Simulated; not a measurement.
**Co3W: moving one atom along a line**

Aim: for Co3W, map the energy as atom 1 (Co) is pushed off its site.

Program: an electronic-structure code. Level of theory: DFT PBEsol, scalar-relativistic, plane waves, PAW. These are calculated values, not measurements.

2 further runs of the same task are left out: 2 set aside as unsound or not needed.

## 1. The structure to begin with

It takes space group Pm-3m (No. 221, cubic). The conventional cell has a = 3.551 Å, b = 3.551 Å, c = 3.551 Å, α = 90.00°, β = 90.00°, γ = 90.00°. Co (site symmetry 4/mmm) is surrounded by 8 Co at 2.51 Å and 4 W at 2.51 Å. W (site symmetry m-3m) has 12 Co at 2.51 Å as nearest neighbours.

As a file:

```
Co W
1.0
     3.55056    0.00000    0.00000
     0.00000    3.55056    0.00000
     0.00000    0.00000    3.55056
Co W
3 1
Direct
  0.50000 0.50000 0.00000
  0.50000 0.00000 0.50000
  0.00000 0.50000 0.50000
  0.00000 0.00000 0.00000
```

It goes back to an entry of the Materials Project, which need not be the stable form.

This cell was relaxed beforehand with the same method: volume 11.19 Å³/atom, gap on the mesh none (metal), site moments up to 0.2 μB.

## 2. The undisturbed cell

The input, input.yaml:

```yaml
crystal:
  lattice:
    - [3.5505645536, 0.0, 0.0]
    - [0.0, 3.5505645536, 0.0]
    - [0.0, 0.0, 3.5505645536]
  atoms:
    - { symbol: Co, position: [0.5, 0.5, 0.0], spin: -0.25 }
    - { symbol: Co, position: [0.5, 0.0, 0.5], spin: -0.25 }
    - { symbol: Co, position: [0.0, 0.5, 0.5], spin: -0.25 }
    - { symbol: W, position: [0.0, 0.0, 0.0] }
basis:
  ecutwfc: 420
kpoints:
  mp_grid: { grid: [14, 14, 14] }
hamiltonian:
  xc: pbesol
scf:
  occupations: { method: gaussian, width: 0.15 }
output:
  forces: true
  stress: true
  eigenvalues: true
  populations: true
magnetization:
  spin_polarized: true
```

The run is started by

```console
$ dft run input.yaml --threads 1 --pin off --max-ram 2560MiB --backend cpu --events-out ev --progress --plain --runs-dir out
```

Output, shortened:

```text
Warning: RAYON_NUM_THREADS=1 ignored (pool sized by the plan → 1); use --threads N
[...]
Pseudopotentials: kind: paw
Pseudopotential: Co, paw, valence charge 17, recommended cutoff 420 eV (normal), Co.paw
Pseudopotential: W, paw, valence charge 14, recommended cutoff 420 eV (normal), W.paw
Functional definition: PBEsol
[...]
Crystal: 4 atoms, lattice volume = 44.760 Å³
Basis set: ecut = 420 eV, 895 PW (Γ), exchange–correlation on 48×48×48 points (8 copies of the dense FFT grid, shifted against one another)
Bands: 40, of which v1, the nominal top of the filled ones, is band 33 counted from 1 (32 counted from 0)
Symmetry: 48 space group operations
Space group: Pm-3m (ITA 221), of the structure as read, at distance tolerance 3.6e-5 Å
Magnetic group: BNS 221.92 (UNI 1594), of the structure as read, at distance tolerance 3.6e-5 Å
k-points: 120 of 2744
[...]
Starting moments: Σ|m| = 0.75 μB on 3 of 4 sites
[...]
SCF iter   1: F=—  HF=-25535.108883 eV  |F-HF|=—  |Δ(HF+E_count)|=         —  Δρ=9.58e-2 (↑5.83e-2 ↓9.58e-2)  dr2=5.80e0  dr2_m=1.87e-1  M=-0.142 μB ∫|m|=0.215 μB  β_m=0.30  ethr=3.10e-3  ⟨swp⟩=4.6  Hψ=29421  notcnv=0
[...]
spin=Collinear: Kerker preconditioning applied to the charge; magnetization (m = ρ↑ − ρ↓) channel mixes plain (no charge-response kernel on spin).
[...]
SCF iter  14: F=-25535.944090 eV  HF=-25535.944090 eV  |F-HF|=4.34e-9  |Δ(HF+E_count)|=  6.58e-10  Δρ=2.14e-6 (↑2.14e-6 ↓1.60e-6)  dr2=5.08e-9  dr2_m=3.53e-11  M=-0.305 μB ∫|m|=0.459 μB  ethr=9.49e-12  ⟨swp⟩=7.9  Hψ=31648  notcnv=0
[...]
at 1 of the mixer's solves, the last at iteration 8, it left a direction of its history that read negative out of its fit and stepped the other way along it
SCF converged after 14 iterations
Magnetization: -0.3050 μB (32.3475 up, 32.6525 down)
Absolute magnetization: 0.4587 μB (∫|ρ↑−ρ↓|, with the PAW one-centre terms)
Spin contamination: 0.0042 ħ² per cell (⟨S²⟩ above its minimum at these occupations)
Per-site moments (μB) at R_I (Å): [(-0.12597838159286615, 1.0356341625675982), (-0.1259783815928662, 1.0356341625675982), (-0.12597838159286598, 1.0356341625675982), (0.03638468882762211, 1.0356341625675982)]
Free energy (F): -25535.944090 eV
[...]
E sigma→0 (E₀):  -25535.923678 eV
Entropy (-TS):   -0.040824 eV (-10.206 meV/atom)
Fermi energy:    21.718768 eV
[...]
--- Forces (eV/Å), atoms counted from 1 ---
  atom   1  Co     0.00000000     0.00000000     0.00000000
  atom   2  Co     0.00000000    -0.00000000     0.00000000
  atom   3  Co     0.00000000    -0.00000000     0.00000000
  atom   4  W     -0.00000000     0.00000000    -0.00000000
[...]
--- Stress (GPa, compression-positive) ---
       -0.138484      -0.000000      -0.000000
       -0.000000      -0.138484       0.000000
        0.000000       0.000000      -0.138484
  P = ⅓ Tr σ = -0.1385 GPa (-1.385 kbar)
--- Band table (eV; the first three rows and the last of 240) ---
[...]
--- Löwdin populations: 4 sites ---
  site symbol       q [e]    m [muB]
     0     Co     16.7633    -0.1265
     1     Co     16.7633    -0.1265
     2     Co     16.7633    -0.1265
     3      W     13.9500     0.0580
  spilling = 0.011696 (of n_electrons = 65.000000)
```

Run time: 27 s. Hardware: 1 thread of Intel Xeon 6975P-C (Granite Rapids), shared host; peak memory 0.67 GiB.

Per atom:

| atom | moment in the atom's sphere (μB) | Löwdin electrons |
| --- | --- | --- |
| Co1 | -0.13 | 16.76 |
| Co2 | -0.13 | 16.76 |
| Co3 | -0.13 | 16.76 |
| W4 | 0.04 | 13.95 |

The Löwdin counts miss 0.76 of the 65 electrons, which the atomic orbitals do not span, so they are no charges.

Reference values: F = -25535.9441 eV; pressure -0.14 GPa; largest force 0.000 eV/Å; gap on the mesh none (metal).

## 3. Setting up moving one atom along a line

Atom 1 (Co) is moved by x along the Cartesian unit vector (0.707, -0.707, 0.000); the cell and all other atoms stay fixed. Forces below are components along that vector, summed over the moved atoms. In a periodic cell its images move with it.

## 4. Point x = -0.300 Å

input.yaml, as its differences from that of step 2:

```diff
@@ -6,3 +6,3 @@
   atoms:
-    - { symbol: Co, position: [0.5, 0.5, 0.0], spin: -0.25 }
+    - { symbol: Co, position: [0.4402539987, 0.5597460013, 0.0], spin: -0.25 }
     - { symbol: Co, position: [0.5, 0.0, 0.5], spin: -0.25 }
```

The run is started by

```console
$ dft run input.yaml --threads 1 --pin off --max-ram 2560MiB --backend cpu --events-out ev --progress --plain --runs-dir out
```

Output, shortened:

```text
Warning: RAYON_NUM_THREADS=1 ignored (pool sized by the plan → 1); use --threads N
[...]
[... 4 set-up lines as earlier in the session ...]
[...]
Crystal: 4 atoms, lattice volume = 44.760 Å³
Basis set: ecut = 420 eV, 895 PW (Γ), exchange–correlation on 48×48×48 points (8 copies of the dense FFT grid, shifted against one another)
Bands: 40, of which v1, the nominal top of the filled ones, is band 33 counted from 1 (32 counted from 0)
Symmetry: 4 space group operations
Space group: Amm2 (ITA 38), of the structure as read, at distance tolerance 3.6e-5 Å
Magnetic group: BNS 38.187 (UNI 285), of the structure as read, at distance tolerance 3.6e-5 Å
k-points: 456 of 2744 (time reversal used)
[...]
Free energy (F): -25535.450436 eV
[...]
E sigma→0 (E₀):  -25535.429530 eV
Entropy (-TS):   -0.041812 eV (-10.453 meV/atom)
Fermi energy:    21.667749 eV
[...]
--- Forces (eV/Å), atoms counted from 1 ---
  atom   1  Co     2.56830022    -2.56830022     0.00000000
  atom   2  Co    -0.26028888     0.89060531     0.00000000
  atom   3  Co    -0.89060531     0.26028888     0.00000000
  atom   4  W     -1.41741963     1.41741963     0.00000000
[...]
--- Stress (GPa, compression-positive) ---
        7.774570      -4.991885       0.000000
       -4.991885       7.774570       0.000000
        0.000000       0.000000       6.711032
  P = ⅓ Tr σ = 7.4201 GPa (74.201 kbar)
--- Band table (eV; the first three rows and the last of 912) ---
[...]
--- Löwdin populations: 4 sites ---
  site symbol       q [e]    m [muB]
     0     Co     16.7602    -0.1733
     1     Co     16.7715    -0.1759
     2     Co     16.7715    -0.1759
     3      W     13.9550     0.0764
  spilling = 0.011413 (of n_electrons = 65.000000)
```

It took 3 min on 1 thread of Intel Xeon 6975P-C (Granite Rapids), shared host; peak memory 1.4 GiB.

Per atom:

| atom | moment in the atom's sphere (μB) | Löwdin electrons |
| --- | --- | --- |
| Co1 | -0.17 | 16.76 |
| Co2 | -0.17 | 16.77 |
| Co3 | -0.17 | 16.77 |
| W4 | 0.04 | 13.96 |

The Löwdin counts miss 0.74 of the 65 electrons, which the atomic orbitals do not span, so they are no charges.

## 5. x = 0.225 Å

input.yaml, as its differences from that of step 4:

```diff
@@ -6,3 +6,3 @@
   atoms:
-    - { symbol: Co, position: [0.4402539987, 0.5597460013, 0.0], spin: -0.25 }
+    - { symbol: Co, position: [0.544809501, 0.455190499, 0.0], spin: -0.25 }
     - { symbol: Co, position: [0.5, 0.0, 0.5], spin: -0.25 }
```

The run is started by

```console
$ dft run input.yaml --threads 1 --pin off --max-ram 2560MiB --backend cpu --events-out ev --progress --plain --runs-dir out
```

Output, shortened:

```text
Warning: RAYON_NUM_THREADS=1 ignored (pool sized by the plan → 1); use --threads N
[...]
[... 4 set-up lines as earlier in the session ...]
[...]
Crystal: 4 atoms, lattice volume = 44.760 Å³
Basis set: ecut = 420 eV, 895 PW (Γ), exchange–correlation on 48×48×48 points (8 copies of the dense FFT grid, shifted against one another)
Bands: 40, of which v1, the nominal top of the filled ones, is band 33 counted from 1 (32 counted from 0)
[... 2 set-up lines as earlier in the session ...]
Magnetic group: BNS 38.187 (UNI 285), of the structure as read, at distance tolerance 3.6e-5 Å
k-points: 456 of 2744 (time reversal used)
[...]
Free energy (F): -25535.679472 eV
[...]
E sigma→0 (E₀):  -25535.659630 eV
Entropy (-TS):   -0.039682 eV (-9.921 meV/atom)
Fermi energy:    21.689826 eV
[...]
--- Forces (eV/Å), atoms counted from 1 ---
  atom   1  Co    -1.77312850     1.77312850     0.00000000
  atom   2  Co     0.21569799    -0.67841241     0.00000000
  atom   3  Co     0.67841241    -0.21569799     0.00000000
  atom   4  W      0.87904179    -0.87904179     0.00000000
[...]
--- Stress (GPa, compression-positive) ---
        4.309880      -2.726386       0.000000
       -2.726386       4.309880       0.000000
        0.000000       0.000000       3.737119
  P = ⅓ Tr σ = 4.1190 GPa (41.190 kbar)
--- Band table (eV; the first three rows and the last of 912) ---
[...]
--- Löwdin populations: 4 sites ---
  site symbol       q [e]    m [muB]
     0     Co     16.7610    -0.1859
     1     Co     16.7678    -0.1846
     2     Co     16.7678    -0.1846
     3      W     13.9531     0.0821
  spilling = 0.011543 (of n_electrons = 65.000000)
```

Wall time 2.7 min (1 thread of Intel Xeon 6975P-C (Granite Rapids), shared host); peak memory 1.4 GiB.

## 6. x = -0.150 Å

input.yaml, as its differences from that of step 5:

```diff
@@ -6,3 +6,3 @@
   atoms:
-    - { symbol: Co, position: [0.544809501, 0.455190499, 0.0], spin: -0.25 }
+    - { symbol: Co, position: [0.4701269994, 0.5298730006, 0.0], spin: -0.25 }
     - { symbol: Co, position: [0.5, 0.0, 0.5], spin: -0.25 }
```

The run is started by

```console
$ dft run input.yaml --threads 1 --pin off --max-ram 2560MiB --backend cpu --events-out ev --progress --plain --runs-dir out
```

Output, shortened:

```text
Warning: RAYON_NUM_THREADS=1 ignored (pool sized by the plan → 1); use --threads N
[...]
[... 4 set-up lines as earlier in the session ...]
[...]
Crystal: 4 atoms, lattice volume = 44.760 Å³
Basis set: ecut = 420 eV, 895 PW (Γ), exchange–correlation on 48×48×48 points (8 copies of the dense FFT grid, shifted against one another)
Bands: 40, of which v1, the nominal top of the filled ones, is band 33 counted from 1 (32 counted from 0)
[... 2 set-up lines as earlier in the session ...]
Magnetic group: BNS 38.187 (UNI 285), of the structure as read, at distance tolerance 3.6e-5 Å
k-points: 456 of 2744 (time reversal used)
[...]
Free energy (F): -25535.830966 eV
[...]
E sigma→0 (E₀):  -25535.811111 eV
Entropy (-TS):   -0.039711 eV (-9.928 meV/atom)
Fermi energy:    21.705394 eV
[...]
--- Forces (eV/Å), atoms counted from 1 ---
  atom   1  Co     1.10187376    -1.10187376     0.00000000
  atom   2  Co    -0.15212339     0.45514644     0.00000000
  atom   3  Co    -0.45514644     0.15212339     0.00000000
  atom   4  W     -0.49457502     0.49457502     0.00000000
[...]
--- Stress (GPa, compression-positive) ---
        1.841450      -1.181281       0.000000
       -1.181281       1.841450       0.000000
        0.000000       0.000000       1.588471
  P = ⅓ Tr σ = 1.7571 GPa (17.571 kbar)
--- Band table (eV; the first three rows and the last of 912) ---
[...]
--- Löwdin populations: 4 sites ---
  site symbol       q [e]    m [muB]
     0     Co     16.7621    -0.1673
     1     Co     16.7652    -0.1655
     2     Co     16.7652    -0.1655
     3      W     13.9515     0.0747
  spilling = 0.011631 (of n_electrons = 65.000000)
```

It took 2.8 min on 1 thread of Intel Xeon 6975P-C (Granite Rapids), shared host; peak memory 1.4 GiB.

## 7. Results of the scan

Collected from the runs (energy zero: the undisturbed cell):

| x (Å) | ΔE (meV/cell) | force on the moved atoms (eV/Å) | pressure (GPa) | moment (μB/cell) |
| --- | --- | --- | --- | --- |
| -0.300 | 493.7 | 3.632 | 7.4 | -0.43 |
| -0.150 | 113.1 | 1.558 | 1.8 | -0.40 |
| 0.000 | 0.0 | 0.000 | -0.1 | -0.31 |
| 0.225 | 264.6 | -2.508 | 4.1 | -0.45 |

## 8. What came out

| quantity | value |
| --- | --- |
| force constant along x, from the points at -0.150, 0 and 0.225 Å | 10.69 eV/Å² |

What this shows: Near the site the force constant is 10.69 eV/Å²; for the mass of Co against a rigid frame that is a vibration of about 222 cm⁻¹. The step of 0.23 Å is wide, so anharmonic terms mix in. No sampled point lies below the undisturbed cell. The runs treat W without spin-orbit coupling.
